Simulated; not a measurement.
# SnO2: ¹¹⁹Sn Mössbauer parameters

Cell: a Materials Project structure (computed, not necessarily an observed phase), atoms as given.

```yaml
crystal:
  lattice:
    - [-3.24890, 3.41447, 3.41402]
    - [3.24890, -3.41447, 3.41402]
    - [3.24890, 3.41447, -3.41402]
  atoms:
    - { symbol: Sn, position: [0.99640, 0.24640, 0.75000] }
    - { symbol: Sn, position: [0.00360, 0.75360, 0.25000] }
    - { symbol: Sn, position: [0.50000, 0.50000, 0.50000] }
    - { symbol: Sn, position: [0.50000, 0.00000, 0.00000] }
    - { symbol: O, position: [0.19350, 0.19623, 0.50272] }
    - { symbol: O, position: [0.69756, 0.75406, 0.94351] }
    - { symbol: O, position: [0.19350, 0.69078, 0.99728] }
    - { symbol: O, position: [0.31056, 0.75406, 0.55649] }
    - { symbol: O, position: [0.68944, 0.24594, 0.44350] }
    - { symbol: O, position: [0.30244, 0.24594, 0.05649] }
    - { symbol: O, position: [0.80650, 0.30922, 0.00272] }
    - { symbol: O, position: [0.80650, 0.80377, 0.49728] }
```

Atoms are numbered from 1 in the order listed; like atoms form one site, named after its first atom.

Level of theory: DFT, r2SCAN, plane waves and PAW, scalar-relativistic, 500 eV cutoff, Γ-centred 5×5×5 k-points, Fermi–Dirac smearing 0.02 eV.

Isomer shifts (against SnO₂) follow from the electron density at the nucleus, δ = α(ρ − ρ₀), with α = 0.093 mm s⁻¹ a₀³ and ρ₀ = 183072.84 a₀⁻³ from a line fitted to 8 measured compounds at this level of theory (rms miss 0.14 mm/s). ΔE_Q = ½eQV_zz(1 + η²/3)^½ with Q = -0.132 b for the 23.9 keV state.

Problem. Give the isomer shift and quadrupole splitting of each Sn site.

Solution. 

```
site  atoms         first shell  ρ − ρ₀ (a₀⁻³)  δ (mm/s)  ΔE_Q (mm/s)     η
 Sn1   1, 2  6 O at 2.09–2.10 Å            0.7      0.06        -0.47  0.96
 Sn3   3, 4       6 O at 2.09 Å            0.7      0.06        -0.47  0.96
```

The shifts of Sn1, Sn3 are typical of Sn(IV) in an ionic setting.

At this cell the r2SCAN pressure is -8 GPa, so with r2SCAN the cell would shrink if it were relaxed. The entry's cell may itself be off. Without spin–orbit coupling (the program notes it for Sn) the gradients can shift by some per cent, and by up to a factor of two, as the program warns. With these PAW files V_zz is typically within 2 to 3 % of all-electron values, but misses above 10 % occur on Sn.

Cost: the run behind this (12 atoms in its input) took 40 s of wall time on one thread of Arm Neoverse V2. The command was `dft run input.yaml --threads 1 --pin off --max-ram 2560MiB --backend cpu --events-out ev --progress --plain --runs-dir out`. The host was shared with other jobs. The program was a development build.
